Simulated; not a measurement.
# Al2HgSe4: reading a single point

```yaml
crystal:
  lattice:
    - [0.00000, 5.76059, 0.00000]
    - [5.76059, 0.00000, 0.00000]
    - [2.88030, 2.88030, -5.41948]
  atoms:
    - { symbol: Al, position: [0.75000, 0.25000, 0.50000] }
    - { symbol: Hg, position: [0.00000, 0.00000, 0.00000] }
    - { symbol: Se, position: [0.40300, 0.41300, 0.72400] }
    - { symbol: Se, position: [0.58700, 0.12700, 0.27600] }
    - { symbol: Se, position: [0.87300, 0.86300, 0.72400] }
    - { symbol: Se, position: [0.13700, 0.59700, 0.27600] }
    - { symbol: Al, position: [0.50000, 0.50000, 0.00000] }
```

Level: r2SCAN, no spin polarisation; 500 eV; 5×5×5 Γ-centred mesh; fermi-dirac occupations (width 0.1 eV); the program, fixed geometry.

- Formation energy: -0.83 eV an atom against the elements' usual phases (free molecules for gases, crystals otherwise, with no correction for O₂ or N₂), so it is bound against them; other compounds may still compete. Relaxing would lower it.
- Stress: The pressure is 0.4 GPa (compression positive), so with the atoms held at these fractions the cell is close to zero pressure.
- Forces: The largest is on Se3 (and as large on other atoms): 0.13 eV/Å, components (-0.04, 0.10, 0.06). It makes 94° with the line to a nearest neighbour, Al7 at 2.40 Å.
- Electronic structure: The gap is 1.99 eV, direct at the points sampled. A semilocal functional usually gives too small a gap.

Origin: a database entry at a rescaled volume. Caveats: no spin-orbit coupling, which can shift this gap by tenths of an eV.

Timing: the run behind this (7 atoms in its input) took 2.1 min of wall time on one thread (processor not recorded). The program was a development build.
